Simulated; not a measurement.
**NbRu: distorted cells**

Method: DFT PBEsol, scalar-relativistic, plane waves, PAW.

Cutoff 420 eV; k points 14×14×14 on the computed 2-atom cell (Γ-centred); Gaussian smearing, width 0.10 eV; no spin polarisation.

Reference cell:

```yaml
crystal:
  lattice:
    - [3.18400, 0.00000, 0.00000]
    - [0.00000, 3.18400, 0.00000]
    - [0.00000, 0.00000, 3.18400]
  atoms:
    - { symbol: Nb, position: [0.00000, 0.00000, 0.00000] }
    - { symbol: Ru, position: [0.50000, 0.50000, 0.50000] }
```

Each variant moves atoms of this cell by the vectors given, if any (Å), and then applies a symmetric strain (tensor components, Cartesian axes). The reference cell isn't relaxed at this level. Energies are per atom at zero smearing, counted from the lowest variant. Pressure is positive in compression.

1. strain (xx yy zz yz xz xy, %) 4.62 4.62 4.62 0.00 0.00 0.00
2. strain (xx yy zz yz xz xy, %) 3.41 3.41 3.41 0.00 0.00 0.00
3. strain (xx yy zz yz xz xy, %) 1.76 1.76 1.76 0.00 0.00 0.00
4. strain (xx yy zz yz xz xy, %) -2.96 -2.96 -2.96 0.00 0.00 0.00
5. strain (xx yy zz yz xz xy, %) 2.35 2.35 2.35 0.00 0.00 0.00

(1) Order the variants by energy, lowest first.

(2) Order them by pressure, highest first.

Answers

(1) 4 (0.0 meV/atom), 3 (75.2 meV/atom), 5 (114.1 meV/atom), 2 (197.2 meV/atom), 1 (310.9 meV/atom).

(2) 4 (13.36 GPa), 3 (-19.62 GPa), 5 (-22.31 GPa), 2 (-26.57 GPa), 1 (-30.58 GPa).

Run times: 5 timed runs behind this (PBEsol single point; inputs of 2 atoms) took 1.7 to 3 s of wall time each (median 2.5 s), on one thread (processor not recorded). Launch command: `dft run input.yaml --threads 1 --pin off --max-ram 1331MiB --backend cpu --events-out ev --progress --plain --runs-dir out`. The program was a development build.
